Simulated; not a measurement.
All numbers below come from an electronic-structure code, DFT PBE, scalar-relativistic, plane waves, PAW. All cells share a 420 eV cutoff and Γ-centred k meshes spaced at most about 0.3 Å⁻¹ (about 0.25 or finer for metals, 2π included). No spin polarisation.

Each guess is relaxed in cell and atoms at zero pressure, on a coarse mesh first where it starts far from rest and then on a converged one. The steps can't lower the symmetry of the start, but it can rise. Energies are static (0 K, no zero-point motion).

Two unrelaxed guesses for P3Ir:

A.

```cif
data_structure
_symmetry_space_group_name_H-M 'P4/mmm'
_symmetry_Int_Tables_number 123
_cell_length_a 4.2676
_cell_length_b 4.2676
_cell_length_c 4.4723
_cell_angle_alpha 90.000
_cell_angle_beta 90.000
_cell_angle_gamma 90.000
_cell_volume 81.45
loop_
_atom_site_label
_atom_site_type_symbol
_atom_site_symmetry_multiplicity
_atom_site_Wyckoff_symbol
_atom_site_fract_x
_atom_site_fract_y
_atom_site_fract_z
_atom_site_occupancy
P1 P 2 g 0.00000 0.00000 0.16807 1
P2 P 1 c 0.50000 0.50000 0.00000 1
Ir1 Ir 1 d 0.50000 0.50000 0.50000 1
```

B.

```cif
data_structure
_symmetry_space_group_name_H-M 'Im-3m'
_symmetry_Int_Tables_number 229
_cell_length_a 5.2949
_cell_length_b 5.2949
_cell_length_c 5.2949
_cell_angle_alpha 90.000
_cell_angle_beta 90.000
_cell_angle_gamma 90.000
_cell_volume 148.45
loop_
_atom_site_label
_atom_site_type_symbol
_atom_site_symmetry_multiplicity
_atom_site_Wyckoff_symbol
_atom_site_fract_x
_atom_site_fract_y
_atom_site_fract_z
_atom_site_occupancy
P1 P 6 b 0.50000 0.00000 0.00000 1
Ir1 Ir 2 a 0.00000 0.00000 0.00000 1
```

Question: Which guess leads to the lower structure, and by how much?

Answer: B ends lower, by 0.45 eV/atom. A: P4/mmm at 20.4 Å³/atom → P4/mmm at 14.1 Å³/atom; B: Im-3m at 18.6 Å³/atom → Im-3m at 14.5 Å³/atom. Counting P atoms around Ir (those within 1.25 times the shortest such distance or 1.15 times the sum of covalent radii), the end of A has Ir 8 and the end of B has Ir 6. The end of B holds P–P bonds in all directions (shortest 2.44 Å); in the end of A the shortest P–P distance is 2.67 Å, near bonding range too. End of A. Conventional cell: a = 2.934 Å, c = 6.533 Å. P on a site of symmetry 4mm is surrounded by 4 Ir at 2.61 Å, 4 P at 2.67 Å, 4 P at 2.93 Å, 1 P at 3.16 Å and 1 P at 3.37 Å; P on a site of symmetry 4/mmm is surrounded by 8 P at 2.67 Å, 4 P at 2.93 Å and 2 Ir at 3.27 Å; around Ir lie 8 P at 2.61 Å, 4 Ir at 2.93 Å and 2 P at 3.27 Å. End of B. Conventional cell: a = 4.879 Å. P has 2 Ir at 2.44 Å and 4 P at 2.44 Å; around Ir lie 6 P at 2.44 Å.

Ends held by symmetry can be saddle points. Neither end is the lowest form computed: that has space group Im-3 (No. 204), is reached from a Materials Project cell and lies 0.62 eV/atom below the better end. Spin–orbit coupling, which can matter for Ir, is left out. Some types were kept out of the candidates beforehand, so the set may lack a known form.
